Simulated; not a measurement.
Crystal: SiO2.

```
Si O
1.0
     4.91656    0.00000    0.00000
    -2.45828    4.25786    0.00000
     0.00000    0.00000    5.43163
Si O
3 6
Direct
  0.46880 0.00000 0.66667
  0.53120 0.53120 0.00000
  0.00000 0.46880 0.33333
  0.73144 0.14454 0.45218
  0.85546 0.58690 0.11885
  0.41310 0.26856 0.78551
  0.26856 0.41310 0.21449
  0.58690 0.85546 0.88115
  0.14454 0.73144 0.54782
```

The cell comes from a database or a generator and needn't be the stable form of this composition.

- Program: an electronic-structure code
- Task: relaxation of cell and atoms
- Functional: revPBE
- Dispersion: D3(BJ)
- Potentials or basis: built-in PAW
- Cutoff: 420 eV (not typed: the program's choice for these potentials)
- k mesh: 6 × 6 × 5
- Occupations: fermi-dirac, width 0.05 eV
- Spin: no spin polarisation

At the start: volume 12.63 Å³/atom.

Problem. How do energy, volume and symmetry change on relaxing?

Solution. It ends after 8 steps and the volume is 12.39 Å³/atom (-2.0 %); space group P3_221 (No. 154, to 0.05 Å).

The path:
| step | energy change (eV) | largest force (eV/Å) | volume (Å³) |
| --- | --- | --- | --- |
| 1 | 0.0000 | 0.3925 | 113.71 |
| 2 | -0.0209 | 0.2756 | 114.53 |
| 3 | -0.0358 | 0.0924 | 115.33 |
| 4 | -0.0566 | 0.0849 | 113.47 |
| 5 | -0.0691 | 0.0075 | 111.65 |
| 6 | -0.0626 | 0.0075 | 111.65 |
| 7 | -0.0633 | 0.0016 | 111.47 |
| 8 | -0.0627 | 0.0016 | 111.47 |

Final structure:
```
Si O
1.0
     4.88240    0.00000    0.00000
    -2.44120    4.22828    0.00000
     0.00000    0.00000    5.39967
Si O
3 6
Cartesian
  2.2581 0.0000 3.5998
  1.3121 2.2727 0.0000
  -1.1291 1.9556 1.7999
  3.2038 0.5409 2.3850
  2.8120 2.5041 0.5851
  1.3078 1.1832 4.1848
  0.3708 1.7242 1.2148
  0.7626 3.6874 4.8146
  -1.1334 3.0451 3.0147
```

Caveat: the plane-wave basis is chosen anew once the cell has moved, so the energies of steps on either side of that aren't comparable; the pressure holds a Pulay correction of +0.6 GPa for the finite cutoff; the PAW data sets come from PBE, with cores solved anew for the run's functional, which leaves a small shift of forces and pressure.

Time and hardware: the revPBE+D3(BJ) cell relaxation behind this (9 atoms in its input) needed 54 s of wall time on 4 threads of Intel Xeon at 2.5 GHz (Skylake/Cascade Lake), with a peak memory of 0.47 GiB. The command was `dft run input.yaml --threads 4 --pin off --max-ram 11264MiB --backend cpu --events-out ev --progress --plain --runs-dir out`. The host was shared with other jobs. The program was a development build.
